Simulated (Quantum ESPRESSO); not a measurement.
# VO (Fm-3m) in Quantum ESPRESSO: equation of state

Aim: energy against volume of VO in PBE, for its equilibrium volume and stiffness.

Everything below comes from runs of Quantum ESPRESSO 7.5. Logs are shortened: lines on timing, memory, paths and dates and some standing lists are left out, and cuts for length are marked.

## 1. The crystal as given

The structure is cubic, space group Fm-3m (No. 225). The conventional cell has a = 4.071 Å, b = 4.071 Å, c = 4.071 Å, α = 90.00°, β = 90.00°, γ = 90.00°. Around V (site symmetry m-3m) lie 6 O at 2.04 Å. O (site symmetry m-3m) has 6 V at 2.04 Å as nearest neighbours.

## 2. Single point, PBE, collinear spin, ferromagnetic start, 7.93 Å³/atom

pw.in

```
&CONTROL
  calculation = 'scf'
  prefix = 'pwscf'
  outdir = './tmp'
  pseudo_dir = './pseudo'
  tprnfor = .true.
  tstress = .true.
  disk_io = 'nowf'
/
&SYSTEM
  ibrav = 0
  nat = 2
  ntyp = 2
  ecutwfc = 55
  ecutrho = 440
  nbnd = 19
  occupations = 'smearing'
  smearing = 'fd'
  degauss = 0.00367493
  nspin = 2
  starting_magnetization(1) = 0.1538
  starting_magnetization(2) = 0
/
&ELECTRONS
  conv_thr = 4d-10
  electron_maxstep = 120
  mixing_beta = 0.3
/
ATOMIC_SPECIES
V     50.9415 v_pbe_v1.4.uspp.F.UPF
O     15.9990 O.pbe-n-kjpaw_psl.0.1.UPF
CELL_PARAMETERS angstrom
   0.0000000000    1.9939475243    1.9939475243
   1.9939475243    0.0000000000    1.9939475243
   1.9939475243    1.9939475243    0.0000000000
ATOMIC_POSITIONS crystal
V      0.5000000000    0.5000000000    0.5000000000
O      0.0000000000    0.0000000000    0.0000000000
K_POINTS automatic
11 11 11 0 0 0
```

Potentials or basis: SSSP 1.3 efficiency PBE.

On the command line:

```console
OMP_NUM_THREADS=1 pw.x -in pw.in > pw.out
```

pw.out:

```text
This program is part of the open-source Quantum ESPRESSO suite
     for quantum simulation of materials; please cite
         "P. Giannozzi et al., J. Phys.:Condens. Matter 21 395502 (2009);
         "P. Giannozzi et al., J. Phys.:Condens. Matter 29 465901 (2017);
         "P. Giannozzi et al., J. Chem. Phys. 152 154105 (2020);
     in publications or presentations arising from this work. More details at

     file O.pbe-n-kjpaw_psl.0.1.UPF: wavefunction(s)  2P renormalized
     Message from routine setup:
     using ibrav=0 with symmetry is DISCOURAGED, use correct ibrav instead

     Subspace diagonalization in iterative solution of the eigenvalue problem:
     a serial algorithm will be used

     G-vector sticks info
     --------------------
     sticks:   dense  smooth     PW     G-vecs:    dense   smooth      PW
     Sum         859     433    139                16625     5961    1067

     Using Slab Decomposition

     bravais-lattice index     =            0
     lattice parameter (alat)  =       5.3288  a.u.
     unit-cell volume          =     106.9961 (a.u.)^3
     number of atoms/cell      =            2
     number of atomic types    =            2
     number of electrons       =        19.00
     number of Kohn-Sham states=           19
     kinetic-energy cutoff     =      55.0000  Ry
     charge density cutoff     =     440.0000  Ry
     scf convergence threshold =      4.0E-10
     mixing beta               =       0.3000
     number of iterations used =            8  plain     mixing
     Exchange-correlation= SLA  PW   PBX  PBC
                           (   1   4   3   4   0   0   0)

     celldm(1)=   5.328778  celldm(2)=   0.000000  celldm(3)=   0.000000
     celldm(4)=   0.000000  celldm(5)=   0.000000  celldm(6)=   0.000000

     crystal axes: (cart. coord. in units of alat)
               a(1) = (   0.000000   0.707107   0.707107 )
               a(2) = (   0.707107   0.000000   0.707107 )
               a(3) = (   0.707107   0.707107   0.000000 )

     reciprocal axes: (cart. coord. in units 2 pi/alat)
               b(1) = ( -0.707107  0.707107  0.707107 )
               b(2) = (  0.707107 -0.707107  0.707107 )
               b(3) = (  0.707107  0.707107 -0.707107 )

     PseudoPot. # 1 for V  read from file:
     v_pbe_v1.4.uspp.F.UPF
     Pseudo is Ultrasoft + core correction, Zval = 13.0
     Generated by new atomic code, or converted to UPF format
     Using radial grid of  853 points,  6 beta functions with:
                l(1) =   0
                l(2) =   0
                l(3) =   1
                l(4) =   1
                l(5) =   2
                l(6) =   2
     Q(r) pseudized with  8 coefficients,  rinner =    1.100   1.100   1.100
                                                       1.100   1.100

     PseudoPot. # 2 for O  read from file:
     O.pbe-n-kjpaw_psl.0.1.UPF
     Pseudo is Projector augmented-wave + core cor, Zval =  6.0
     Generated using "atomic" code by A. Dal Corso  v.5.0.99 svn rev. 10869
     Shape of augmentation charge: BESSEL
     Using radial grid of 1095 points,  4 beta functions with:
                l(1) =   0
                l(2) =   0
                l(3) =   1
                l(4) =   1
     Q(r) pseudized with 0 coefficients

     atomic species   valence    mass     pseudopotential
     V                13.00    50.94150     V ( 1.00)
     O                 6.00    15.99900     O ( 1.00)

     Starting magnetic structure
     atomic species   magnetization
     V               0.154
     O               0.000

     48 Sym. Ops., with inversion, found

   Cartesian axes

     site n.     atom                  positions (alat units)
         1        V      tau(   1) = (   0.7071068   0.7071068   0.7071068  )
         2        O      tau(   2) = (   0.0000000   0.0000000   0.0000000  )

     number of k points=    56  Fermi-Dirac smearing, width (Ry)=  0.0037
                       cart. coord. in units 2pi/alat
        k(    1) = (   0.0000000   0.0000000   0.0000000), wk =   0.0007513
        k(    2) = (   0.0642824   0.0642824  -0.0642824), wk =   0.0060105
        k(    3) = (   0.1285649   0.1285649  -0.1285649), wk =   0.0060105
        k(    4) = (   0.1928473   0.1928473  -0.1928473), wk =   0.0060105
        k(    5) = (   0.2571297   0.2571297  -0.2571297), wk =   0.0060105
        k(    6) = (   0.3214122   0.3214122  -0.3214122), wk =   0.0060105
[... 48 lines left out ...]
        k(   55) = (  -0.0642824  -0.4499770   0.7071068), wk =   0.0180316
        k(   56) = (   0.0000000  -0.3856946   0.6428243), wk =   0.0180316

     Dense  grid:    16625 G-vectors     FFT dimensions: (  36,  36,  36)

     Smooth grid:     5961 G-vectors     FFT dimensions: (  25,  25,  25)

     Check: negative core charge=   -0.000007
     Generating pointlists ...
     new r_m :   0.2917 (alat units)  1.5543 (a.u.) for type    1
     new r_m :   0.2917 (alat units)  1.5543 (a.u.) for type    2

     Initial potential from superposition of free atoms

     starting charge      18.9988, renormalised to      19.0000

     negative rho (up, down):  2.882E-04 2.107E-04
     Starting wfcs are   14 randomized atomic wfcs +    5 random wfcs
     Checking if some PAW data can be deallocated...

     Self-consistent Calculation

     iteration #  1     ecut=    55.00 Ry     beta= 0.30
     Davidson diagonalization with overlap
     ethr =  1.00E-02,  avg # of iterations =  4.8

     negative rho (up, down):  2.500E-04 2.820E-04

     total energy              =    -186.71441365 Ry
     estimated scf accuracy    <       0.28128627 Ry

     total magnetization       =     1.23 Bohr mag/cell
     absolute magnetization    =     1.23 Bohr mag/cell

     iteration #  2     ecut=    55.00 Ry     beta= 0.30
     Davidson diagonalization with overlap
     ethr =  1.48E-03,  avg # of iterations =  1.4

     negative rho (up, down):  2.063E-04 3.196E-04

     total energy              =    -186.77077849 Ry
     estimated scf accuracy    <       0.02326175 Ry

     total magnetization       =     1.30 Bohr mag/cell
     absolute magnetization    =     1.30 Bohr mag/cell

     iteration #  3     ecut=    55.00 Ry     beta= 0.30
     Davidson diagonalization with overlap
     ethr =  1.22E-04,  avg # of iterations =  1.5

     negative rho (up, down):  1.461E-04 6.446E-04

     total energy              =    -186.77647321 Ry
     estimated scf accuracy    <       0.00920454 Ry

     total magnetization       =     1.21 Bohr mag/cell
     absolute magnetization    =     1.21 Bohr mag/cell

     iteration #  4     ecut=    55.00 Ry     beta= 0.30
     Davidson diagonalization with overlap
     ethr =  4.84E-05,  avg # of iterations =  1.2

     negative rho (up, down):  1.246E-04 9.423E-04

     total energy              =    -186.77866347 Ry
     estimated scf accuracy    <       0.00239100 Ry

     total magnetization       =     1.08 Bohr mag/cell
     absolute magnetization    =     1.08 Bohr mag/cell

     iteration #  5     ecut=    55.00 Ry     beta= 0.30
     Davidson diagonalization with overlap
     ethr =  1.26E-05,  avg # of iterations =  1.2

     negative rho (up, down):  1.526E-04 6.239E-04

     total energy              =    -186.77984291 Ry
     estimated scf accuracy    <       0.00062454 Ry

     total magnetization       =     0.91 Bohr mag/cell
     absolute magnetization    =     0.91 Bohr mag/cell

     iteration #  6     ecut=    55.00 Ry     beta= 0.30
     Davidson diagonalization with overlap
     ethr =  3.29E-06,  avg # of iterations =  1.7

     negative rho (up, down):  2.146E-04 3.409E-04

     total energy              =    -186.77960643 Ry
     estimated scf accuracy    <       0.00056869 Ry

     total magnetization       =     0.75 Bohr mag/cell
     absolute magnetization    =     0.75 Bohr mag/cell

     iteration #  7     ecut=    55.00 Ry     beta= 0.30
     Davidson diagonalization with overlap
     ethr =  2.99E-06,  avg # of iterations =  1.6

     negative rho (up, down):  2.138E-04 3.418E-04

     total energy              =    -186.78211139 Ry
     estimated scf accuracy    <       0.00022093 Ry

     total magnetization       =     0.39 Bohr mag/cell
     absolute magnetization    =     0.39 Bohr mag/cell

     iteration #  8     ecut=    55.00 Ry     beta= 0.30
     Davidson diagonalization with overlap
     ethr =  1.16E-06,  avg # of iterations =  1.0

     negative rho (up, down):  3.238E-04 2.375E-04

     total energy              =    -186.77308613 Ry
     estimated scf accuracy    <       0.00022890 Ry

     total magnetization       =     0.39 Bohr mag/cell
     absolute magnetization    =     0.39 Bohr mag/cell

     iteration #  9     ecut=    55.00 Ry     beta= 0.30
     Davidson diagonalization with overlap
     ethr =  1.16E-06,  avg # of iterations =  2.4

     negative rho (up, down):  2.757E-04 2.809E-04

     total energy              =    -186.78183588 Ry
     estimated scf accuracy    <       0.00029115 Ry

     total magnetization       =    -0.24 Bohr mag/cell
     absolute magnetization    =     0.24 Bohr mag/cell

     iteration # 10     ecut=    55.00 Ry     beta= 0.30
     Davidson diagonalization with overlap
     ethr =  1.16E-06,  avg # of iterations =  2.0

     negative rho (up, down):  2.808E-04 2.760E-04

     total energy              =    -186.78340345 Ry
     estimated scf accuracy    <       0.00000781 Ry

     total magnetization       =     0.00 Bohr mag/cell
     absolute magnetization    =     0.01 Bohr mag/cell

     iteration # 11     ecut=    55.00 Ry     beta= 0.30
     Davidson diagonalization with overlap
     ethr =  4.11E-08,  avg # of iterations =  2.0

     negative rho (up, down):  2.787E-04 2.777E-04

     total energy              =    -186.78341134 Ry
     estimated scf accuracy    <       0.00000623 Ry

     total magnetization       =    -0.01 Bohr mag/cell
     absolute magnetization    =     0.01 Bohr mag/cell

     iteration # 12     ecut=    55.00 Ry     beta= 0.30
     Davidson diagonalization with overlap
     ethr =  3.28E-08,  avg # of iterations =  1.0

     negative rho (up, down):  2.791E-04 2.772E-04

     total energy              =    -186.78341255 Ry
     estimated scf accuracy    <       0.00000079 Ry

     total magnetization       =    -0.00 Bohr mag/cell
     absolute magnetization    =     0.00 Bohr mag/cell

     iteration # 13     ecut=    55.00 Ry     beta= 0.30
     Davidson diagonalization with overlap
     ethr =  4.17E-09,  avg # of iterations =  1.1

     negative rho (up, down):  2.767E-04 2.794E-04

     total energy              =    -186.78340858 Ry
     estimated scf accuracy    <       0.00000041 Ry

     total magnetization       =    -0.01 Bohr mag/cell
     absolute magnetization    =     0.01 Bohr mag/cell

     iteration # 14     ecut=    55.00 Ry     beta= 0.30
     Davidson diagonalization with overlap
     ethr =  2.16E-09,  avg # of iterations =  2.0

     negative rho (up, down):  2.780E-04 2.781E-04

     total energy              =    -186.78341201 Ry
     estimated scf accuracy    <       0.00000028 Ry

     total magnetization       =     0.01 Bohr mag/cell
     absolute magnetization    =     0.01 Bohr mag/cell

     iteration # 15     ecut=    55.00 Ry     beta= 0.30
     Davidson diagonalization with overlap
     ethr =  1.45E-09,  avg # of iterations =  1.8

     negative rho (up, down):  2.781E-04 2.780E-04

     total energy              =    -186.78341317 Ry
     estimated scf accuracy    <          5.9E-09 Ry

     total magnetization       =    -0.00 Bohr mag/cell
     absolute magnetization    =     0.00 Bohr mag/cell

     iteration # 16     ecut=    55.00 Ry     beta= 0.30
     Davidson diagonalization with overlap
     ethr =  3.09E-11,  avg # of iterations =  2.0

     negative rho (up, down):  2.780E-04 2.781E-04

     total energy              =    -186.78341317 Ry
     estimated scf accuracy    <          1.8E-09 Ry

     total magnetization       =    -0.00 Bohr mag/cell
     absolute magnetization    =     0.00 Bohr mag/cell

     iteration # 17     ecut=    55.00 Ry     beta= 0.30
     Davidson diagonalization with overlap
     ethr =  9.33E-12,  avg # of iterations =  2.0

     negative rho (up, down):  2.780E-04 2.781E-04

     Magnetic moment per site  (integrated on atomic sphere of radius R)
     atom   1 (R=0.292)  charge= 10.0054  magn=  0.0001
     atom   2 (R=0.292)  charge=  5.6885  magn=  0.0000

     End of self-consistent calculation

     Number of k-points >= 100: set verbosity='high' to print the bands.

     the Fermi energy is    21.5241 ev

!    total energy              =    -186.78341317 Ry
     estimated scf accuracy    <          3.3E-10 Ry
     smearing contrib. (-TS)   =      -0.00092086 Ry
     internal energy E=F+TS    =    -186.78249231 Ry

     The total energy is F=E-TS. E is the sum of the following terms:
     one-electron contribution =     -33.44121270 Ry
     hartree contribution      =      30.91822786 Ry
     xc contribution           =     -27.47751920 Ry
     ewald contribution        =    -147.27849218 Ry
     one-center paw contrib.   =      -9.50349609 Ry

     total magnetization       =     0.00 Bohr mag/cell
     absolute magnetization    =     0.00 Bohr mag/cell

     convergence has been achieved in  17 iterations

     negative rho (up, down):  2.780E-04 2.781E-04

     Forces acting on atoms (cartesian axes, Ry/au):

     atom    1 type  1   force =     0.00000000    0.00000000    0.00000000
     atom    2 type  2   force =     0.00000000   -0.00000000   -0.00000000

     Total force =     0.000000     Total SCF correction =     0.000000

     Computing stress (Cartesian axis) and pressure

     negative rho (up, down):  2.780E-04 2.781E-04
          total   stress  (Ry/bohr**3)                   (kbar)     P=      474.90
   0.00322833  -0.00000000   0.00000000          474.90       -0.00        0.00
  -0.00000000   0.00322833   0.00000000           -0.00      474.90        0.00
   0.00000000  -0.00000000   0.00322833            0.00       -0.00      474.90

=------------------------------------------------------------------------------=
   JOB DONE.
=------------------------------------------------------------------------------=
```

Run time: 28 s. Hardware: 1 thread of Intel Xeon Platinum 8488C (Sapphire Rapids), shared host; peak memory 0.14 GiB.

What came out:

- Free energy: -2541.3178 eV
- Pressure: 47.5 GPa
- Band gap on the k mesh: none (metal or under the smearing width)
- Net moment: 0.00 μB per cell
- Absolute moment: 0.00 μB per cell
- Valence electrons inside the program's atomic spheres: V 10.01; O 5.69

Caveat: semilocal functionals often make such compounds metallic where correlation or magnetic order opens a gap, which also shifts bond lengths.

## 3. Single point, PBE, collinear spin, ferromagnetic start, 8.10 Å³/atom

Changes to pw.in since step 2:

```diff
@@ -32,5 +32,5 @@
 CELL_PARAMETERS angstrom
-   0.0000000000    1.9939475243    1.9939475243
-   1.9939475243    0.0000000000    1.9939475243
-   1.9939475243    1.9939475243    0.0000000000
+   0.0000000000    2.0079898709    2.0079898709
+   2.0079898709    0.0000000000    2.0079898709
+   2.0079898709    2.0079898709    0.0000000000
 ATOMIC_POSITIONS crystal
```

Potentials or basis: SSSP 1.3 efficiency PBE.

On the command line:

```console
OMP_NUM_THREADS=1 pw.x -in pw.in > pw.out
```

It took 32 s on 1 thread of Intel Xeon Platinum 8488C (Sapphire Rapids), shared host; peak memory 0.14 GiB.

Results (log left out):

```yaml
Free_energy: -2541.4088 eV
Pressure: 38.6 GPa
Band_gap_on_the_k_mesh: none (metal or under the smearing width)
Net_moment: 0.00 μB per cell
Absolute_moment: 0.00 μB per cell
Valence_electrons_inside_the_program's_atomic_spheres: V 10.03; O 5.71
```

Caveat: semilocal functionals often make such compounds metallic where correlation or magnetic order opens a gap, which also shifts bond lengths.

## 4. Single point, PBE, collinear spin, ferromagnetic start, 8.26 Å³/atom

Changes to pw.in since step 3:

```diff
@@ -32,5 +32,5 @@
 CELL_PARAMETERS angstrom
-   0.0000000000    2.0079898709    2.0079898709
-   2.0079898709    0.0000000000    2.0079898709
-   2.0079898709    2.0079898709    0.0000000000
+   0.0000000000    2.0218385145    2.0218385145
+   2.0218385145    0.0000000000    2.0218385145
+   2.0218385145    2.0218385145    0.0000000000
 ATOMIC_POSITIONS crystal
```

On the command line:

```console
OMP_NUM_THREADS=1 pw.x -in pw.in > pw.out
```

Run time: 52 s. Hardware: 1 thread of Intel Xeon Platinum 8488C (Sapphire Rapids), shared host; peak memory 0.15 GiB.

The run converged. Its results:

```yaml
Free_energy: -2541.4820 eV
Pressure: 30.6 GPa
Band_gap_on_the_k_mesh: none (metal or under the smearing width)
Net_moment: 0.00 μB per cell
Absolute_moment: 0.00 μB per cell
Valence_electrons_inside_the_program's_atomic_spheres: V 10.06; O 5.72
```

Caveat: semilocal functionals often make such compounds metallic where correlation or magnetic order opens a gap, which also shifts bond lengths.

## 5. Single point, PBE, collinear spin, ferromagnetic start, 8.77 Å³/atom

The moment here breaks from that of the other volumes: this run ended in another magnetic state.

Changes to pw.in since step 4:

```diff
@@ -32,5 +32,5 @@
 CELL_PARAMETERS angstrom
-   0.0000000000    2.0218385145    2.0218385145
-   2.0218385145    0.0000000000    2.0218385145
-   2.0218385145    2.0218385145    0.0000000000
+   0.0000000000    2.0622859665    2.0622859665
+   2.0622859665    0.0000000000    2.0622859665
+   2.0622859665    2.0622859665    0.0000000000
 ATOMIC_POSITIONS crystal
```

On the command line:

```console
OMP_NUM_THREADS=1 pw.x -in pw.in > pw.out
```

It took 27 s on 1 thread of Intel Xeon Platinum 8488C (Sapphire Rapids), shared host; peak memory 0.15 GiB.

The run converged. Its results:

* Free energy: -2541.6037 eV
* Pressure: 14.4 GPa
* Band gap on the k mesh: none (metal or under the smearing width)
* Net moment: 0.96 μB per cell
* Absolute moment: 0.96 μB per cell
* Site moments: V +0.74; O +0.04 μB
* Valence electrons inside the program's atomic spheres: V 10.14; O 5.77

Caveat: semilocal functionals often make such compounds metallic where correlation or magnetic order opens a gap, which also shifts bond lengths.

## 6. Single point, PBE, collinear spin, ferromagnetic start, 8.94 Å³/atom

The moment here breaks from that of the other volumes: this run ended in another magnetic state.

Changes to pw.in since step 5:

```diff
@@ -32,5 +32,5 @@
 CELL_PARAMETERS angstrom
-   0.0000000000    2.0622859665    2.0622859665
-   2.0622859665    0.0000000000    2.0622859665
-   2.0622859665    2.0622859665    0.0000000000
+   0.0000000000    2.0754219000    2.0754219000
+   2.0754219000    0.0000000000    2.0754219000
+   2.0754219000    2.0754219000    0.0000000000
 ATOMIC_POSITIONS crystal
```

Potentials or basis: SSSP 1.3 efficiency PBE.

On the command line:

```console
OMP_NUM_THREADS=1 pw.x -in pw.in > pw.out
```

Wall time 40 s (1 thread of Intel Xeon Platinum 8488C (Sapphire Rapids), shared host); peak memory 0.16 GiB.

It converged, with:

```
Free energy                                           : -2541.6301 eV
Pressure                                              : 10.2 GPa
Band gap on the k mesh                                : none (metal or under the smearing width)
Net moment                                            : 1.13 μB per cell
Absolute moment                                       : 1.13 μB per cell
Site moments                                          : V +0.88; O +0.04 μB
Valence electrons inside the program's atomic spheres : V 10.17; O 5.79
```

Caveat: semilocal functionals often make such compounds metallic where correlation or magnetic order opens a gap, which also shifts bond lengths.

## 7. Equation of state, PBE, collinear spin, ferromagnetic start

Potentials or basis: SSSP 1.3 efficiency PBE.

This step only gathers the single runs of the series.

What came out:

```
Equilibrium volume : outside the volumes run
```

Energy against volume, from the lowest point:
```csv
volume (Å³/atom),energy (meV/atom)
7.928,156.13
8.096,110.62
8.265,74.02
8.771,13.19
8.940,0.00
```
